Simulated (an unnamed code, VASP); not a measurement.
## BP: VASP beside the unnamed code

The input INCAR:

```
SYSTEM = BP
  PREC = Accurate
  ENCUT = 520
  EDIFF = 1E-6
  ISMEAR = -1
  SIGMA = 0.05
  LREAL = .False.
  LASPH = .True.
  NELM = 80
  ALGO = Normal
  ISIF = 2
  LWAVE = .False.
  LCHARG = .False.
  GGA = PE
  NBANDS = 16
```

KPOINTS

```
Automatic mesh
0
Gamma
  7 7 4
  0 0 0
```

POSCAR

```
BP
1.0
    3.2520819488      0.0000000000      0.0000000000
   -1.6260409745      2.8163855829      0.0000000000
    0.0000000000      0.0000000000      5.2900735300
P B
2 2
Direct
    0.3333333333      0.6666666667      0.3745926600
    0.6666666667      0.3333333333      0.8745926600
    0.3333333333      0.6666666667      0.0004073400
    0.6666666667      0.3333333333      0.5004073400
```

input.yaml

```yaml
crystal:
  lattice:
    - [3.2520819488, 0.0, 0.0]
    - [-1.6260409745, 2.8163855829, 0.0]
    - [0.0, 0.0, 5.29007353]
  atoms:
    - { symbol: P, position: [0.3333333333, 0.6666666667, 0.37459266] }
    - { symbol: P, position: [0.6666666667, 0.3333333333, 0.87459266] }
    - { symbol: B, position: [0.3333333333, 0.6666666667, 0.00040734] }
    - { symbol: B, position: [0.6666666667, 0.3333333333, 0.50040734] }
hamiltonian:
  xc: pbe
  pseudopotentials: { kind: paw }
kpoints:
  mp_grid: { grid: [7, 7, 4] }
scf:
  occupations: { method: fermi_dirac, width: 0.05 }
output:
  forces: true
  stress: true
  eigenvalues: true
```

Change from the starting cell: strain = 0.02.

Alike in both runs: task single point; functional PBE; k mesh 7 × 7 × 4; occupations fermi-dirac, width 0.05 eV; no spin polarisation.

|  | VASP | unnamed code |
| --- | --- | --- |
| version | VASP 6.6.1 | unnamed code |
| potentials or method | VASP PAW PBE potentials, release 64 (P, B) | unnamed-code PAW |
| plane-wave cutoff (eV) | 520 | 420 |
| valence electrons in the cell | 16 | 16 |

```tsv
	VASP	unnamed code	unnamed code less VASP
gap on the k mesh at the Fermi level (eV)	1.17	1.18	+0.004
least direct gap on the mesh (eV)	2.57	2.57	+0.004
pressure (GPa)	-4.6	-4.4	+0.21
largest component of the traceless stress (GPa)	5.32	5.32	+0.001
rms of the force components (eV/Å)	0.088	0.089	+0.0004
```

Atom by atom the forces differ by 0.000 eV/Å (rms over components).

Caveats: an odd mesh through Γ misses points on the zone boundary, where band edges often lie (VASP); odd divisions of the mesh miss points on the zone boundary, where band edges often lie, so the gap on the mesh can be too wide (unnamed code).

Run times:

|  | VASP | unnamed code |
| --- | --- | --- |
| wall time | not given | 0.79 s |
| run on | 1 core | 2 threads |
| processor | Intel Xeon Platinum 8375C (Ice Lake) | Arm Neoverse V2 |
| launch command | `mpirun -np 1 vasp_std > vasp.out` | `dft run input.yaml --threads 2 --pin off --max-ram 5632MiB --backend cpu --events-out ev --progress --plain --runs-dir out` |

Each time is that of a single run on a host shared with other jobs, which can slow it. A time includes anything else that the run computed. The unnamed code was a development build.
